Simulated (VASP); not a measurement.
The system is GaP.

```xyz
4
Lattice="3.8417 0.0000 0.0000 -1.9209 3.3270 0.0000 0.0000 0.0000 6.3329" Properties=species:S:1:pos:R:3 pbc="T T T"
Ga    0.0000    2.2180    0.0003
Ga    1.9209    1.1090    3.1668
P     0.0000    2.2180    2.3682
P     1.9209    1.1090    5.5346
```

Measurements of this composition are mostly on another form, of space group No. 216.

```yaml
Program: VASP 6.6.1
Task: relaxation of cell and atoms
Functional: revPBE
Dispersion: D4
Potentials_or_basis: VASP PAW PBE potentials, release 64 (Ga_d, P)
Cutoff: 600 eV
k_mesh: 8 × 8 × 4
Occupations: fermi-dirac, width 0.05 eV
Spin: no spin polarisation
```

At the start: pressure -2.2 GPa; volume 20.24 Å³/atom.

Where does the relaxation end?

Over 8 steps the energy falls by 3.7 meV/atom and the volume is 19.76 Å³/atom (-2.3 %); space group P6_3mc (No. 186, to 0.05 Å).

The path:
| step | energy change (eV) | largest force (eV/Å) | pressure (GPa) | volume (Å³) |
| --- | --- | --- | --- | --- |
| 1 | 0.0000 | 0.0161 | -2.15 | 80.94 |
| 2 | -0.0111 | 0.0193 | 1.14 | 77.80 |
| 3 | -0.0148 | 0.0202 | 0.00 | 78.81 |
| 4 | -0.0148 | 0.0184 | 0.12 | 78.77 |
| 5 | -0.0149 | 0.0073 | 0.36 | 78.93 |
| 6 | -0.0136 | 0.0294 | -0.36 | 79.42 |
| 7 | -0.0145 | 0.0081 | -0.38 | 79.16 |
| 8 | -0.0148 | 0.0016 | -0.03 | 79.05 |

Final structure:
```
CELL_PARAMETERS angstrom
3.80965 0.00000 0.00000
-1.90483 3.29926 0.00000
0.00000 0.00000 6.28890
ATOMIC_POSITIONS crystal
Ga 0.33333 0.66667 0.00036
Ga 0.66667 0.33333 0.50036
P 0.33333 0.66667 0.37364
P 0.66667 0.33333 0.87364
```

Caveat: the PAW data sets were made with another functional, which shifts forces and pressure a little.

The revPBE+D4 cell relaxation behind this (4 atoms in its input) took 3.6 min on one MPI rank of Intel Xeon 6975P-C (Granite Rapids). Command: `mpirun -np 1 vasp_std > vasp.out`. The host was shared with other jobs.
